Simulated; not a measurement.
NbPO5: gradients before and after relaxing the atoms

Start: a structure deposited in the COD.

```cif
data_NbPO5
_symmetry_space_group_name_H-M 'P4/n:1'
_symmetry_Int_Tables_number 85
_cell_length_a 6.3957
_cell_length_b 6.3957
_cell_length_c 4.1056
_cell_angle_alpha 90.000
_cell_angle_beta 90.000
_cell_angle_gamma 90.000
loop_
_atom_site_label
_atom_site_type_symbol
_atom_site_symmetry_multiplicity
_atom_site_Wyckoff_symbol
_atom_site_fract_x
_atom_site_fract_y
_atom_site_fract_z
Nb Nb 2 c 0.5000 0.0000 0.7818
P P 2 b 0.5000 0.5000 0.5000
O5 O 2 c 0.5000 0.0000 0.2058
O7 O 8 g 0.0194 0.1943 0.2866
```

One atom of each set is listed.

Level of theory: DFT, PBE, plane waves and PAW, scalar-relativistic, 420 eV cutoff, Γ-centred 4×4×6 k-points, Fermi–Dirac smearing 0.02 eV.

The largest force at the start is 0.85 eV/Å. Relaxing the ions at fixed cell moves them by 0.085 Å at most (atom 9, O) and 0.066 Å rms.

```
site  moved (Å)                         first shell before                          first shell after  V_zz before (10²¹ V/m²)  η before
  Nb      0.008                         5 O at 1.74–1.98 Å                         5 O at 1.77–1.99 Å                     1.18      0.00
   P      0.000                              4 O at 1.53 Å                              4 O at 1.54 Å                     1.25      0.00
  O5      0.033                             1 Nb at 1.74 Å                             1 Nb at 1.77 Å                    -0.70      0.00
  O7      0.085  1 P at 1.53 Å, 1 Nb at 1.98 Å, angle 152°  1 P at 1.54 Å, 1 Nb at 1.99 Å, angle 149°                     9.65      0.03
```

(1) How do the gradients change?

Results:

(1) 

```
site  V_zz after  η after  change of V_zz
  Nb       -0.10     0.00           -1.28
   P        1.13     0.00           -0.12
  O5       -0.41     0.00           +0.29
  O7        9.94     0.06           +0.29
```

The largest change of V_zz is on Nb, from 1.18 to -0.10. In per cent, |V_zz| changes by -10 on P, -41 to +3 on O (all sites that start above 0.5, bar those whose gradient vanishes or changes sign or whose main axis turns by over 40°). V_zz changes sign on Nb (same axis).

Without spin–orbit coupling (the program notes it for Nb) the gradients can shift by some per cent, and by up to a factor of two, as the program warns.

Time and hardware: of two timed runs behind this (inputs of 14 atoms), the shorter took 22 s of wall time and the longer 87 s, on one thread of Arm Neoverse V2. Launch command: `dft run input.yaml --threads 1 --pin off --max-ram 2560MiB --backend cpu --events-out ev --progress --plain --runs-dir out`. The hosts were shared, so the times are rough. The program was a development build.
